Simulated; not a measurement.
**Exchange couplings of CrBr2**

Computed with an electronic-structure code, DFT PBE, scalar-relativistic, plane waves, PAW.

```xyz
3
Lattice="3.7447 -1.8311 0.0000 3.7447 1.8311 0.0000 -0.7268 0.0000 6.4659" Properties=species:S:1:pos:R:3 pbc="T T T"
Cr    0.0000    0.0000    0.0000
Br    4.6669    0.0000    1.5080
Br    2.0956    0.0000    4.9579
```

| Property | Result |
| --- | --- |
| plane-wave cutoff | 420 eV |
| Γ-centred k-mesh | 8×8×4 |
| occupation rule | Fermi–Dirac smearing, 0.05 eV |
| list of starting moments (μB, in atom order) | 3 0 0 |
| check for lower electronic states after the SCF | on |

The cell is taken as given, not relaxed at this level: it stands at -0.2 GPa with forces up to 0.14 eV/Å, and couplings move with the geometry.

Converged site moments (μB): Cr +3.51. Site moments are spin moments in atom-centred spheres that scale with the neighbour distance. Atoms are counted from 1 in the order above. Couplings come from the magnetic force theorem on a 8×8×4 mesh, for E = −Σ J e·e over ordered pairs of unit vectors, so positive J favours parallel moments.

**Question.** What are the nearest couplings and the ordering temperature?

**Answer.** The couplings:

```
atom partner distance (Å) J (meV) count
 Cr1      Cr1          3.66    -3.86      2
 Cr1      Cr1          4.17    -2.35      4
 Cr1      Cr1          6.51    -0.01      2
 Cr1      Cr1          6.65    -0.03      4
 Cr1      Cr1          7.32    -0.34      2
 Cr1      Cr1          7.37     0.04      4
 Cr1      Cr1          7.47     0.02      4
 Cr1      Cr1          7.49    -0.04      2
 Cr1      Cr1          8.07    -0.01      4
 Cr1      Cr1          8.34     0.09      4
 Cr1      Cr1          9.01     0.02      4
 Cr1      Cr1          9.36     0.00      2
```

With all couplings within the mesh's reach, farther shells too, the ordering temperature for classical moments is 66 K in mean field, which tends to overestimate it. It belongs to the order with wave vector (0.25, -0.38, -0.50) in units of the cell's reciprocal vectors, which these couplings favour, so the state that was run needn't be the lowest (a margin of a few per cent between wave vectors isn't resolved by couplings this rough).

Cost: 1 run of about 4.4 core-minutes, on Arm Neoverse V1 (shared hosts).